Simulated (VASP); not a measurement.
Write the native input for VASP 6.6.1 that does the following.

```
Task                   : single point
Functional             : PBE
Potentials or basis    : VASP PAW PBE potentials, release 64 (Ga_d, P)
Cutoff                 : 520 eV
k mesh                 : 9 × 9 × 4
Occupations            : gaussian, width 0.05 eV
Spin                   : no spin polarisation
Dipole correction      : no
Further INCAR settings : ALGO = Normal; EDIFF = 1e-06; NBANDS = 26
```

The structure of GaP lies in POSCAR:

```
GaP
1.0
    3.8811120725      0.0000000000      0.0000000000
   -1.9405560363      3.3611416497      0.0000000000
    0.0000000000      0.0000000000      6.3936801415
Ga P
2 2
Direct
    0.6666666667      0.3333333333      0.5038604087
    0.3333333333      0.6666666667      1.0038604087
    0.6666666667      0.3333333333      0.8740497024
    0.3333333333      0.6666666667      0.3740497024
```

Measurements of this composition are mostly on another form, of space group No. 216.

The cell isn't the ideal one: all Ga atoms moved +0.025 Å, as atom 1 along Cartesian [0 0 1].

One way to write it, as run:

INCAR

```
SYSTEM = GaP
PREC = Accurate
ENCUT = 520
EDIFF = 1E-6
ISMEAR = 0
SIGMA = 0.05
LREAL = .False.
LASPH = .True.
NELM = 100
ALGO = Normal
ISIF = 2
LWAVE = .False.
LCHARG = .True.
GGA = PE
LELF = .True.
LVHAR = .True.
NBANDS = 26
```

KPOINTS

```
Automatic mesh
0
Gamma
  9 9 4
  0 0 0
```

Potentials or basis: VASP PAW PBE potentials, release 64 (Ga_d, P).

The run is started by

```console
$ cat potpaw_PBE.64/Ga_d/POTCAR potpaw_PBE.64/P/POTCAR > POTCAR
$ mpirun -np 1 vasp_std > vasp.out
```

Results of the run:

```
Pressure               : 0.0 GPa
Largest force          : 0.239 eV/Å
Band gap on the k mesh : 1.30 eV, direct
```

Caveat: an odd mesh through Γ misses points on the zone boundary, where band edges often lie.

It took 80 s on 1 thread of AMD EPYC 7R13 Processor (Zen 3), with other jobs on the host, peak memory 0.2 GiB.
